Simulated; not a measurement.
**MgAl2H8: one candidate structure**

Where does MgAl2H8 go from the start given, structure listed in a database for this formula (P-3m1, No. 164)?

Computed with an electronic-structure code (DFT PBE, scalar-relativistic, plane waves, PAW, unless a step's input says otherwise).

### 1 Starting point

The structure is trigonal, space group P-3m1 (No. 164). The conventional cell has a = 5.233 Å, b = 5.233 Å, c = 6.043 Å, α = 90.00°, β = 90.00°, γ = 120.00°. Mg (site symmetry -3m) has 6 H at 1.90 Å as nearest neighbours. Al (site symmetry 3m) is surrounded by 4 H at 1.60 to 1.63 Å. H (site symmetry m) is surrounded by 1 Al at 1.63 Å and 1 Mg at 1.90 Å. H (site symmetry 3m) is surrounded by 1 Al at 1.60 Å.

Structure file:

```
Mg Al H
1.0
     5.23273    0.00000    0.00000
    -2.61636    4.53168    0.00000
     0.00000    0.00000    6.04250
Mg Al H
1 2 8
Direct
  0.00000 0.00000 0.00000
  0.33333 0.66667 0.70576
  0.66667 0.33333 0.29424
  0.83244 0.16756 0.18992
  0.83244 0.66489 0.18992
  0.33511 0.16756 0.18992
  0.33333 0.66667 0.44043
  0.66667 0.33333 0.55957
  0.16756 0.83244 0.81008
  0.16756 0.33511 0.81008
  0.66489 0.83244 0.81008
```

### 2 Probe: one point at the start

The input, input.yaml:

```yaml
crystal:
  lattice:
    - [5.2327285377, 0.0, 0.0]
    - [-2.6163642689, 4.5316758448, 0.0]
    - [0.0, 0.0, 6.042504]
  atoms:
    - { symbol: Mg, position: [0.0, 0.0, 0.0] }
    - { symbol: Al, position: [0.33333333, 0.66666667, 0.705759] }
    - { symbol: Al, position: [0.66666667, 0.33333333, 0.294241] }
    - { symbol: H, position: [0.832443, 0.167557, 0.189923] }
    - { symbol: H, position: [0.832443, 0.664886, 0.189923] }
    - { symbol: H, position: [0.335114, 0.167557, 0.189923] }
    - { symbol: H, position: [0.33333333, 0.66666667, 0.440432] }
    - { symbol: H, position: [0.66666667, 0.33333333, 0.559568] }
    - { symbol: H, position: [0.167557, 0.832443, 0.810077] }
    - { symbol: H, position: [0.167557, 0.335114, 0.810077] }
    - { symbol: H, position: [0.664886, 0.832443, 0.810077] }
basis:
  ecutwfc: 420
kpoints:
  mp_grid: { grid: [6, 6, 4] }
hamiltonian:
  xc: pbe
scf:
  occupations: { method: gaussian, width: 0.1 }
  lower_state_search: "off"
output:
  forces: true
  stress: true
  eigenvalues: true
```

Run with:

```bash
dft run input.yaml --threads 1 --pin off --max-ram 2560MiB --backend cpu --events-out ev --progress --plain --runs-dir out
```

Log, cut to the lines that bear on the results:

```text
[...]
SCF converged after 6 iterations
Free energy (F): -3126.038892 eV
[...]
E sigma→0 (E₀):  -3126.038892 eV
Fermi energy:    0.630495 eV
[...]
--- Forces (eV/Å), atoms counted from 1 ---
  atom   1  Mg    -0.00000000     0.00000000     0.00000000
  atom   2  Al     0.00000000    -0.00000000    -0.01961826
  atom   3  Al     0.00000000     0.00000000     0.01961826
  atom   4  H     -0.00168308     0.00097173    -0.01237316
  atom   5  H      0.00000000    -0.00194345    -0.01237316
  atom   6  H      0.00168308     0.00097173    -0.01237316
  atom   7  H     -0.00000000    -0.00000000    -0.01390434
  atom   8  H      0.00000000     0.00000000     0.01390434
[...]
--- Stress (GPa, compression-positive) ---
        0.137571       0.000000       0.000000
        0.000000       0.137571       0.000000
        0.000000       0.000000       0.144175
  P = ⅓ Tr σ = 0.1398 GPa (1.398 kbar)
--- Band table (eV; the first three rows and the last of 24) ---
  k-point 0: bands = ["-75.0979", "-41.8528", "-41.8528", "-41.8496", "-7.2577", "-5.3147", "-3.1476", "-2.6309", "-2.6309", "-2.1176", "-2.1176", "-1.7457", "3.0208", "4.6349", "4.6921", "4.6921", "4.8425", "5.9087", "5.9087", "6.0843", "7.5103"]
[...]
```

It took 4.4 s on 1 thread of Arm Neoverse V1, shared host; peak memory 0.37 GiB.

The probe gives pressure 0.1 GPa, largest force 0.02 eV/Å, gap on this mesh 4.38 eV.

### 3 Relaxing cell and atoms

Edit input.yaml of step 2 so:

```diff
@@ -24,4 +24,3 @@
 scf:
-  occupations: { method: gaussian, width: 0.1 }
-  lower_state_search: "off"
+  occupations: { method: gaussian, width: 0.02 }
 output:
@@ -30 +29,6 @@
   eigenvalues: true
+relax:
+  adjacent_minimum: "off"
+  f_tol: 0.01
+  max_steps: 80
+  cell: { stress_tol: 0.05 }
```

Run with:

```bash
dft run input.yaml --threads 1 --pin off --max-ram 2560MiB --backend cpu --events-out ev --progress --plain --runs-dir out
```

Log:

```text
Warning: RAYON_NUM_THREADS=1 ignored (pool sized by the plan → 1); use --threads N
Engine: dft, aarch64-unknown-linux-gnu
Pseudopotentials: kind: paw
Pseudopotential: Mg, paw, valence charge 10, recommended cutoff 420 eV (normal), Mg.paw
Pseudopotential: Al, paw, valence charge 3, recommended cutoff 420 eV (normal), Al.paw
Pseudopotential: H, paw, valence charge 1, recommended cutoff 420 eV (normal), H.paw
Functional definition: PBE
  parameter kappa = 0.804
  parameter beta = 0.06672455060314922
  exchange = pbe_x(kappa = kappa, mu = beta*pi^2/3)
  correlation = pbe_c(beta = beta)
Crystal: 11 atoms, lattice volume = 143.286 Å³
Basis set: ecut = 420 eV, 2823 PW (Γ), exchange–correlation on 72×72×90 points (8 copies of the dense FFT grid, shifted against one another)
Bands: 23, of which v1, the nominal top of the filled ones, is band 12 counted from 1 (11 counted from 0)
Symmetry: 12 space group operations
Space group: P-3m1 (ITA 164), of the structure as read, at distance tolerance 5.2e-5 Å
k-points: 24 of 144
Non-local potential: Mg, projectors of the file, l = 0: 3, l = 1: 2, l = 2: 1
Non-local potential: Al, projectors of the file, l = 0: 2, l = 1: 2, l = 2: 1
Non-local potential: H, projectors of the file, l = 0: 2, l = 1: 1
PAW form: soft (Blöchl's): semilocal exchange-correlation on the pseudo side does not see the compensation charge
PAW one-centre angular grid: Mg, 110 points (default); XC on 64 Gauss nodes
PAW one-centre angular grid: Al, 110 points (default); XC on 64 Gauss nodes
PAW one-centre angular grid: H, 110 points (default); XC on 64 Gauss nodes
Initial density: superposition of atomic densities (neutral atoms: chi_scale 0, normalization atom), corrected by the library's trained network
Initial wavefunctions: pseudopotential atomic-orbital guess
Functional: x = pbe(κ = 0.804, μ = 0.2195149727645171), c = pbe(β = 0.06672455060314922)
SCF iter   1: F=—  HF=-3126.036509 eV  |F-HF|=—  |Δ(HF+E_count)|=         —  Δρ=1.25e-3  dr2=4.09e-3  ethr=1.77e-3  ⟨swp⟩=6.0  Hψ=3165  notcnv=0  defer=6
preconditioner: auto → Resta (q_TF=auto, 2.026 Å⁻¹)  ε∞=2.6  [insulator: Δε(μ)=4.380 eV  Ē_g=9.784 eV  σ=0.020 eV  W_gap=1.00  n_scr=20 (ndim 8)  ℏωp=12.4 eV  f_vac=0.030  D(μ)=0.00/eV (n_scr^D=0)  ε∞_Penn≈2.6]
SCF iter   2: F=—  HF=-3126.037714 eV  |F-HF|=—  |Δ(HF+E_count)|=   1.20e-3  Δρ=7.10e-4  dr2=1.23e-3  ethr=1.70e-5  ⟨swp⟩=2.5  Hψ=1124  notcnv=0  defer=105
SCF iter   3: F=—  HF=-3126.038780 eV  |F-HF|=—  |Δ(HF+E_count)|=   1.07e-3  Δρ=1.84e-4  dr2=5.83e-5  ethr=5.13e-6  ⟨swp⟩=2.0  Hψ=798  notcnv=0  defer=105
SCF iter   4: F=—  HF=-3126.038878 eV  |F-HF|=—  |Δ(HF+E_count)|=   9.82e-5  Δρ=5.00e-5  dr2=6.15e-6  ethr=2.43e-7  ⟨swp⟩=2.0  Hψ=703  notcnv=0  defer=105
SCF iter   5: F=—  HF=-3126.038891 eV  |F-HF|=—  |Δ(HF+E_count)|=   1.31e-5  Δρ=1.23e-5  dr2=2.46e-7  ethr=2.56e-8  ⟨swp⟩=2.0  Hψ=639  notcnv=0  defer=105
SCF iter   6: F=-3126.038892 eV  HF=-3126.038892 eV  |F-HF|=2.56e-8  |Δ(HF+E_count)|=   8.40e-7  Δρ=2.54e-6  dr2=1.35e-8  ethr=4.17e-10  ⟨swp⟩=10.0  Hψ=2950  notcnv=0
SCF 1 converged in 6 iterations: F = -3126.038892 eV  dr2 = 1.35e-8
relax step   1: F+E_penalty+E_count = -3126.03889173 eV  Δ(F+E_penalty+E_count) = +0.000e0 eV  max|allowed force component| = 1.963e-2 eV/Å  Δτ_max = 0.0000 Å  P = +0.140 GPa  Ω = 143.286 Å³  (6 SCF iters, dr2 threshold 1.00e-7 eV, accepted)
Crystal: 11 atoms, lattice volume = 144.133 Å³
Basis set: ecut = 420 eV, 2847 PW (Γ), exchange–correlation on 72×72×90 points (8 copies of the dense FFT grid, shifted against one another)
Initial density: handed on by an earlier stage of this run
Initial wavefunctions: those handed on with the density
iter 1 solved again at ethr=8.84e-6 eV; its pass at ethr=3.10e-3 eV (dr2=2.12e-3 eV) is discarded
SCF iter   1: F=—  HF=-3126.039330 eV  |F-HF|=—  |Δ(HF+E_count)|=         —  Δρ=1.33e-3  dr2=2.17e-3  ethr=8.84e-6  ⟨swp⟩=2.1  Hψ=2609  notcnv=0
preconditioner: auto → Resta (q_TF=auto, 2.024 Å⁻¹)  ε∞=2.6  [insulator: Δε(μ)=4.367 eV  Ē_g=9.766 eV  σ=0.020 eV  W_gap=1.00  n_scr=20 (ndim 8)  ℏωp=12.4 eV  f_vac=0.043  D(μ)=0.00/eV (n_scr^D=0)  ε∞_Penn≈2.6]
SCF iter   2: F=—  HF=-3126.038900 eV  |F-HF|=—  |Δ(HF+E_count)|=   4.30e-4  Δρ=6.46e-4  dr2=4.97e-4  ethr=8.84e-6  ⟨swp⟩=1.0  Hψ=552  notcnv=0
SCF iter   3: F=—  HF=-3126.038808 eV  |F-HF|=—  |Δ(HF+E_count)|=   9.17e-5  Δρ=3.62e-5  dr2=3.20e-6  ethr=2.07e-6  ⟨swp⟩=2.4  Hψ=702  notcnv=0
SCF iter   4: F=—  HF=-3126.038856 eV  |F-HF|=—  |Δ(HF+E_count)|=   4.83e-5  Δρ=9.96e-6  dr2=1.71e-7  ethr=1.34e-8  ⟨swp⟩=2.0  Hψ=744  notcnv=0
SCF iter   5: F=-3126.038856 eV  HF=-3126.038856 eV  |F-HF|=1.74e-8  |Δ(HF+E_count)|=   2.34e-7  Δρ=1.75e-6  dr2=7.51e-9  ethr=2.10e-10  ⟨swp⟩=6.1  Hψ=2626  notcnv=0
SCF 2 converged in 5 iterations: F = -3126.038856 eV  dr2 = 7.51e-9
relax step   2: F+E_penalty+E_count = -3126.03885645 eV  Δ(F+E_penalty+E_count) = +3.528e-5 eV  max|allowed force component| = 1.224e-2 eV/Å  Δτ_max = 0.0112 Å  P = +0.046 GPa  Ω = 144.133 Å³  energy of the carried Pulay correction = -6.419e-4 eV  (5 SCF iters, dr2 threshold 5.04e-8 eV, accepted)
Crystal: 11 atoms, lattice volume = 144.261 Å³
Basis set: ecut = 420 eV, 2859 PW (Γ), exchange–correlation on 72×72×90 points (8 copies of the dense FFT grid, shifted against one another)
iter 1 solved again at ethr=4.13e-7 eV; its pass at ethr=3.10e-3 eV (dr2=9.90e-5 eV) is discarded
SCF iter   1: F=—  HF=-3126.038754 eV  |F-HF|=—  |Δ(HF+E_count)|=         —  Δρ=2.94e-4  dr2=1.02e-4  ethr=4.13e-7  ⟨swp⟩=2.0  Hψ=2245  notcnv=0
preconditioner: auto → Resta (q_TF=auto, 2.023 Å⁻¹)  ε∞=2.6  [insulator: Δε(μ)=4.367 eV  Ē_g=9.762 eV  σ=0.020 eV  W_gap=1.00  n_scr=20 (ndim 8)  ℏωp=12.4 eV  f_vac=0.042  D(μ)=0.00/eV (n_scr^D=0)  ε∞_Penn≈2.6]
SCF iter   2: F=—  HF=-3126.038739 eV  |F-HF|=—  |Δ(HF+E_count)|=   1.49e-5  Δρ=1.48e-4  dr2=2.61e-5  ethr=4.13e-7  ⟨swp⟩=1.0  Hψ=552  notcnv=0
SCF iter   3: F=—  HF=-3126.038787 eV  |F-HF|=—  |Δ(HF+E_count)|=   4.75e-5  Δρ=1.13e-5  dr2=2.74e-7  ethr=1.09e-7  ⟨swp⟩=2.2  Hψ=728  notcnv=0
SCF iter   4: F=—  HF=-3126.038787 eV  |F-HF|=—  |Δ(HF+E_count)|=   2.89e-7  Δρ=3.03e-6  dr2=2.22e-8  ethr=1.14e-9  ⟨swp⟩=2.1  Hψ=724  notcnv=0
SCF iter   5: F=-3126.038787 eV  HF=-3126.038787 eV  |F-HF|=1.58e-9  |Δ(HF+E_count)|=   3.69e-8  Δρ=6.91e-7  dr2=7.99e-10  ethr=3.90e-11  ⟨swp⟩=4.8  Hψ=1679  notcnv=0
SCF 3 converged in 5 iterations: F = -3126.038787 eV  dr2 = 7.99e-10
relax step   3: F+E_penalty+E_count = -3126.03878665 eV  Δ(F+E_penalty+E_count) = +6.980e-5 eV  max|allowed force component| = 4.319e-3 eV/Å  Δτ_max = 0.0026 Å  P = -0.008 GPa  Ω = 144.261 Å³  energy of the carried Pulay correction = -7.386e-4 eV  (5 SCF iters, dr2 threshold 9.37e-9 eV, accepted)
Initial wavefunctions: pseudopotential atomic-orbital guess (no wavefunctions were taken with the density)
iter 1 solved again at ethr=9.97e-8 eV; its pass at ethr=3.10e-3 eV (dr2=2.39e-5 eV) is discarded
SCF iter   1: F=—  HF=-3126.039203 eV  |F-HF|=—  |Δ(HF+E_count)|=         —  Δρ=5.21e-5  dr2=1.22e-7  ethr=9.97e-8  ⟨swp⟩=3.1  Hψ=4751  notcnv=0
preconditioner: auto → Resta (q_TF=auto, 2.023 Å⁻¹)  ε∞=2.6  [insulator: Δε(μ)=4.366 eV  Ē_g=9.762 eV  σ=0.020 eV  W_gap=1.00  n_scr=20 (ndim 8)  ℏωp=12.4 eV  f_vac=0.042  D(μ)=0.00/eV (n_scr^D=0)  ε∞_Penn≈2.6]
SCF iter   2: F=—  HF=-3126.039434 eV  |F-HF|=—  |Δ(HF+E_count)|=   2.31e-4  Δρ=2.62e-5  dr2=2.96e-8  ethr=5.09e-10  ⟨swp⟩=2.0  Hψ=744  notcnv=0
SCF iter   3: F=—  HF=-3126.039496 eV  |F-HF|=—  |Δ(HF+E_count)|=   6.18e-5  Δρ=1.86e-6  dr2=5.44e-10  ethr=1.23e-10  ⟨swp⟩=2.0  Hψ=744  notcnv=0
SCF iter   4: F=-3126.039496 eV  HF=-3126.039496 eV  |F-HF|=4.85e-10  |Δ(HF+E_count)|=   2.53e-7  Δρ=3.16e-7  dr2=7.15e-11  ethr=1.00e-12  ⟨swp⟩=5.6  Hψ=1724  notcnv=0
SCF 4 converged in 4 iterations: F = -3126.039496 eV  dr2 = 7.15e-11
relax step   4: F+E_penalty+E_count = -3126.03949597 eV  Δ(F+E_penalty+E_count) = -7.093e-4 eV  max|allowed force component| = 4.327e-3 eV/Å  Δτ_max = 0.0000 Å  P = -0.003 GPa  Ω = 144.261 Å³  stress off target by 3.45e-3 GPa  SCF on the basis re-selected at this cell (its energy is not comparable with the rows above)  (4 SCF iters)
basis re-selected at this cell: Δ(F+E_penalty+E_count) = -7.093e-4 eV, ΔP = +0.005 GPa vs the last step (what re-selecting the basis moved, of the pressure what is left beyond the Pulay correction that the steps carried, after the strain that the cell walked since its last selection, with what the two solves' SCF thresholds leave and, on support functions, any second-order correction that the steps lacked; it is no measure of the basis error at this ecutwfc). This SCF's stress stands 3.45e-3 GPa from its target on what of the cell is left free (relax.cell.stress_tol is 5.00e-2 GPa) and its largest allowed force component is 4.33e-3 eV/Å (relax.f_tol is 1.00e-2 eV/Å): within both
SCF converged after 4 iterations
Free energy (F): -3126.039496 eV
Harris-Foulkes:  -3126.039496 eV  (|F-HF|=4.85e-10)
Internal energy: -3126.039496 eV  (E = F + TS)
E sigma→0 (E₀):  -3126.039496 eV
Fermi energy:    0.579202 eV
--- Per-component energies (eV) ---
  E_band       = -458.609690
  E_kinetic    = 229.907007
  E_local      = -2270.508246  (includes V_loc(G=0)·N_el)
  E_nonlocal   = 128.407113
  E_hartree    = 840.372865
  E_xc         = -178.976182
  E_vxc        = -185.850023  (∫ρ·V_xc dr)
  E_paw        = -1231.912691  (= ΣΔE_a)
  E_vpaw       = -41.301272  (= ΣTr[D̂ρ^β])
  E_aug_tail   = -0.010038  (compensation charges beyond the density's cutoff)
  E_ewald      = -643.319324
  E_smearing   = -0.000000  (= −TS)
  E_closure    = 0.000000  (closes the sum)
  Σ components = -3126.039496   (vs F -3126.039496, Δ=0.00e0)
--- Forces (eV/Å), atoms counted from 1 ---
  atom   1  Mg     0.00000000     0.00000000     0.00000000
  atom   2  Al     0.00000000    -0.00000000     0.00432746
  atom   3  Al    -0.00000000     0.00000000    -0.00432746
  atom   4  H      0.00192762    -0.00111291    -0.00088307
  atom   5  H     -0.00000000     0.00222583    -0.00088307
  atom   6  H     -0.00192762    -0.00111291    -0.00088307
  atom   7  H     -0.00000000    -0.00000000     0.00142155
  atom   8  H      0.00000000     0.00000000    -0.00142155
  atom   9  H     -0.00192762     0.00111291     0.00088307
  atom  10  H      0.00000000    -0.00222583     0.00088307
  atom  11  H      0.00192762     0.00111291     0.00088307
  max |Σ_I F_I| component: 2.82e-18 eV/Å
--- Stress (GPa, compression-positive) ---
       -0.003446       0.000000      -0.000000
        0.000000      -0.003446      -0.000000
       -0.000000      -0.000000      -0.002097
  P = ⅓ Tr σ = -0.0030 GPa (-0.030 kbar)
--- Band table (eV; the first three rows and the last of 24) ---
  k-point 0: bands = ["-75.1459", "-41.9002", "-41.9002", "-41.8983", "-7.2673", "-5.3357", "-3.1846", "-2.6629", "-2.6629", "-2.1467", "-2.1467", "-1.7850", "2.9610", "4.5973", "4.6636", "4.6636", "4.8327", "5.8566", "5.8566", "6.0231", "7.4607", "7.4607", "7.8820"]
  k-point 1: bands = ["-75.1459", "-41.9002", "-41.9002", "-41.8983", "-7.0886", "-5.7971", "-2.7410", "-2.6436", "-2.6436", "-2.1512", "-2.1512", "-1.8303", "2.8459", "4.2032", "4.2631", "4.2631", "4.8231", "5.7592", "5.7592", "6.9756", "7.6684", "7.6684", "9.2729"]
  k-point 2: bands = ["-75.1459", "-41.9002", "-41.9002", "-41.8983", "-6.6936", "-6.4045", "-2.6234", "-2.6234", "-2.2217", "-2.1563", "-2.1563", "-2.0205", "2.7623", "3.8210", "4.0033", "4.0033", "5.0634", "5.5037", "5.5037", "7.9596", "8.7888", "8.7888", "9.0703"]
  k-point 23: bands = ["-75.1459", "-41.9003", "-41.9003", "-41.8983", "-5.6830", "-5.6830", "-4.7452", "-3.3058", "-3.2927", "-3.2927", "-1.6040", "-1.6040", "4.7972", "5.2207", "5.5167", "5.5167", "6.0934", "6.0934", "6.8420", "7.1527", "7.1527", "7.7835", "8.1279"]
--- Relaxed structure (3 steps of the walk, 3 accepted, 1 SCFs on fresh bases) ---
  F+E_penalty+E_count = -3126.03949597 eV   max|allowed force component| = 4.327e-3 eV/Å   (the final SCF, on the basis selected at the relaxed cell)
  cell:  # Å, volume = 144.2607 Å³
    - [5.245675414521439, 2.893889646663655e-11, 1.2525998044563694e-18]
    - [-2.6228377072857816, 4.542888168968562, -1.5118550063439801e-32]
    - [1.4464421905770767e-18, 8.3510378810752e-19, 6.053610353535755]
  atoms:
    - { symbol: Mg, position: [8.699989782088162e-21, 1.7399979564009986e-20, -4.8935259552489466e-20] }
    - { symbol: Al, position: [0.33333333333333337, 0.6666666666666666, 0.7060975087644766] }
    - { symbol: Al, position: [0.6666666666666666, 0.33333333333333337, 0.2939024912355235] }
    - { symbol: H, position: [0.8318926753510087, 0.16810732464899122, 0.18859100680251575] }
    - { symbol: H, position: [0.8318926753510089, 0.6637853507020175, 0.18859100680251575] }
    - { symbol: H, position: [0.3362146492979824, 0.16810732464899122, 0.18859100680251575] }
    - { symbol: H, position: [0.33333333333333337, 0.6666666666666666, 0.4411118378026171] }
    - { symbol: H, position: [0.6666666666666666, 0.33333333333333337, 0.5588881621973828] }
    - { symbol: H, position: [0.16810732464899128, 0.8318926753510089, 0.8114089931974842] }
    - { symbol: H, position: [0.16810732464899125, 0.33621464929798245, 0.8114089931974842] }
    - { symbol: H, position: [0.6637853507020175, 0.8318926753510089, 0.8114089931974842] }
```

Wall time 20 s (1 thread of Arm Neoverse V1, shared host); peak memory 0.38 GiB.

The steps of the relaxation:

```csv
step,energy from step 1 (eV/cell),largest force component (eV/Å),pressure (GPa),volume (Å³)
1,0.0000,0.0196,0.14,143.29
2,0.0000,0.0122,0.05,144.13
3,0.0001,0.0043,-0.01,144.26
4,-0.0006,0.0043,0.00,144.26
```

Step 1 is the start. Step 4 repeats the geometry before it on a plane-wave basis chosen anew for that cell, so its energy need not be comparable with the rows above.

|  | before | after | change |
| --- | --- | --- | --- |
| a (Å) | 5.233 | 5.246 | +0.2 % |
| b (Å) | 5.233 | 5.246 | +0.2 % |
| c (Å) | 6.043 | 6.054 | +0.2 % |
| volume (Å³/atom) | 13.03 | 13.11 | +0.7 % |
| shortest distance (Å) | 1.603 | 1.604 | +0.1 % |
| space group (0.01 Å) | P-3m1 | P-3m1 | same |

The run keeps the 12 symmetry operations of the start, so it could not have lowered the symmetry.

### 4 Results

Formation energies count from the elements, computed with the same settings in runs not shown here.

```
                          quantity                                                                       value
                              cell  a = 5.246 Å, b = 5.246 Å, c = 6.054 Å, α = 90.00°, β = 90.00°, γ = 120.00°
                       space group                                                             P-3m1 (No. 164)
                            volume                                                               13.11 Å³/atom
                   gap on the mesh                                                                     4.37 eV
formation energy from the elements                                                              -0.023 eV/atom
```

In words: The space group stayed P-3m1, and from the first guess the volume went from 13.03 to 13.11 Å³/atom. With -0.02 eV/atom it lies under the elements, which doesn't yet make it stable against other compounds of them.

These are semilocal Kohn-Sham gaps, which aren't the measured quantity. Such gaps usually fall short of the measured ones.
